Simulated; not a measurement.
**GeS: energy from the work of forces and stress**

```yaml
crystal:
  lattice:
    - [1.93412, -5.52900, 0.00000]
    - [1.93412, 5.52900, 0.00000]
    - [0.00000, 0.00000, 3.86175]
  atoms:
    - { symbol: Ge, position: [0.86170, 0.13830, 0.25000] }
    - { symbol: Ge, position: [0.13830, 0.86170, 0.75000] }
    - { symbol: S, position: [0.64910, 0.35090, 0.25000] }
    - { symbol: S, position: [0.35090, 0.64910, 0.75000] }
```

Level of theory: DFT PBE, scalar-relativistic, plane waves, PAW.

Settings: cutoff 420 eV, Γ-centred mesh 10×10×10 on the computed 4-atom cell, Gaussian smearing of 0.02 eV; no spin polarisation.

At the start the stress (GPa, compression positive, xx yy zz yz xz xy) is 1.15 2.36 1.18 0.00 0.00 0.00 and the forces (eV/Å) are Ge1 (0.00, -0.20, 0.00); Ge2 (0.00, 0.20, 0.00); S3 (0.00, 0.24, 0.00); S4 (0.00, -0.24, 0.00). Each variant moves atoms by u and then strains the cell by ε, so an atom ends at (r + u)(1 + ε); shears are tensor components, each standing twice in ε. The starting volume is 82.59 Å³.

Variant 1: strain (xx yy zz yz xz xy, %) -3.42 -6.89 0.85 0.00 0.00 0.00, moves (Å) Ge1 (0.000, 0.067, 0.000); Ge2 (0.000, -0.067, 0.000); S3 (0.000, 0.347, 0.000); S4 (0.000, -0.347, 0.000). There the stress is 4.58 3.70 4.22 0.00 0.00 0.00 GPa and the forces (eV/Å) are Ge1 (0.00, -0.11, 0.00); Ge2 (0.00, 0.11, 0.00); S3 (0.00, -1.24, 0.00); S4 (0.00, 1.24, 0.00).

Variant 2: strain (xx yy zz yz xz xy, %) 2.30 0.34 1.38 0.00 0.00 0.00, moves (Å) Ge1 (0.000, -0.003, 0.000); Ge2 (0.000, 0.003, 0.000); S3 (0.000, -0.042, 0.000); S4 (0.000, 0.042, 0.000). There the stress is -1.72 3.42 -1.19 0.00 0.00 0.00 GPa and the forces (eV/Å) are Ge1 (0.00, -0.28, 0.00); Ge2 (0.00, 0.28, 0.00); S3 (0.00, 0.48, 0.00); S4 (0.00, -0.48, 0.00).

Variant 3: strain (xx yy zz yz xz xy, %) 0.72 -3.52 -7.04 0.00 0.00 0.00, moves (Å) Ge1 (0.000, -0.301, 0.000); Ge2 (0.000, 0.301, 0.000); S3 (0.000, -0.185, 0.000); S4 (0.000, 0.185, 0.000). There the stress is 0.45 5.63 7.71 0.00 0.00 0.00 GPa and the forces (eV/Å) are Ge1 (0.00, 0.56, 0.00); Ge2 (0.00, -0.56, 0.00); S3 (0.00, 0.93, 0.00); S4 (0.00, -0.93, 0.00).

Variant 4: strain (xx yy zz yz xz xy, %) 2.50 -4.52 6.45 0.00 0.00 0.00, moves (Å) Ge1 (0.000, 0.034, 0.000); Ge2 (0.000, -0.034, 0.000); S3 (0.000, 0.026, 0.000); S4 (0.000, -0.026, 0.000). There the stress is -2.44 9.99 -4.19 0.00 0.00 0.00 GPa and the forces (eV/Å) are Ge1 (0.00, -0.94, 0.00); Ge2 (0.00, 0.94, 0.00); S3 (0.00, 1.01, 0.00); S4 (0.00, -1.01, 0.00).

Q: Estimate each change of free energy from forces and stresses by the trapezoid rule along the path (r + tu)(1 + tε), t from 0 to 1, and compare with the computed change.

A: The derivative of the energy along the path is −F·u(1 + tε) for the atoms and −V σ(1 + tε)⁻¹ : ε for the cell, with F, σ and V taken at t (σ positive in compression; 1 eV/Å³ = 160.2 GPa). Averaging t = 0 and t = 1 gives, in meV per atom:
```csv
variant,work on atoms,work on cell,sum,computed
1,84.4,35.7,120.1,107.9
2,7.3,-0.4,7.0,7.1
3,77.9,55.9,133.9,103.8
4,1.4,52.9,54.3,56.3
```

The rule is exact for a quadratic energy surface and overshoots a term ct³ by c/2, so the difference between the last two columns measures the net anharmonic part along the path (terms of opposite sign can cancel, and the finite basis adds a little): 2 to 29 % here. The largest difference belongs to a path far outside the harmonic range.

This form isn't the usual stable structure of the compound.

Timing: 5 timed runs behind this (PBE single point; inputs of 4 atoms) needed 18 to 25 s of wall time each (median 21 s), on one thread (processor not recorded). The program was a development build.
